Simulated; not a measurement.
## Be12Co, one structure, two calculations

Cell: a Materials Project structure (computed, not necessarily an observed phase).

```cif
data_Be12Co
_symmetry_space_group_name_H-M 'I4/mmm'
_symmetry_Int_Tables_number 139
_cell_length_a 7.1574
_cell_length_b 7.1574
_cell_length_c 4.0820
_cell_angle_alpha 90.000
_cell_angle_beta 90.000
_cell_angle_gamma 90.000
loop_
_atom_site_label
_atom_site_type_symbol
_atom_site_symmetry_multiplicity
_atom_site_Wyckoff_symbol
_atom_site_fract_x
_atom_site_fract_y
_atom_site_fract_z
Be1 Be 8 f 0.2500 0.2500 0.7500
Be5 Be 8 i 0.0000 0.3455 0.0000
Be9 Be 8 j 0.5000 0.2872 0.0000
Co Co 2 a 0.0000 0.0000 0.0000
```

One atom of each set is listed; the run and its k-mesh use a cell of 13 atoms with edges of 5.46, 5.46, 5.46 Å.

First run. The numbers come from a DFT calculation (PBE, plane waves and PAW, scalar-relativistic, collinear spin, 420 eV cutoff, Γ-centred 9×9×9 k-points, Fermi–Dirac smearing 0.05 eV). Start moments as typed (μB): 2 on each Co, none on the rest.

| site | V_zz (10²¹ V/m²) | η |
| --- | --- | --- |
| Be1 | 0.30 | 0.55 |
| Be5 | -0.16 | 0.73 |
| Be9 | 0.27 | 0.90 |
| Co | 0.13 | 0.00 |

Second run. The same atoms and settings, except that the gradients are read without the response of the frozen cores to their surroundings (frozen_core: stored), which the first run includes.

Question: What does the second run give?

Answer: 

```
site   V_zz     η  change of V_zz
 Be1   0.31  0.54           +0.01
 Be5  -0.17  0.69           -0.01
 Be9   0.28  0.86           +0.01
  Co  0.030  0.00           -0.10
```

The largest change of V_zz is on Co, from 0.13 to 0.030.

The run finds no gap above 0.1 eV (a metal, or nearly one), so the gradients can move by 10 % or more with the k-mesh. The start moments die out, and the run ends without spin.
For the first run: With these PAW files V_zz is typically within 2 to 3 % of all-electron values, but misses above 10 % occur on Co.

Timing: of two timed runs behind this (inputs of 13 atoms), the shorter took 63 s of wall time and the longer 64 s, on one thread of Intel Xeon Platinum 8259CL (Skylake/Cascade Lake). Launch command: `dft run input.yaml --threads 1 --pin off --max-ram 2560MiB --backend cpu --events-out ev --progress --plain --runs-dir out`. The hosts were shared, so the times are rough. The program was a development build.
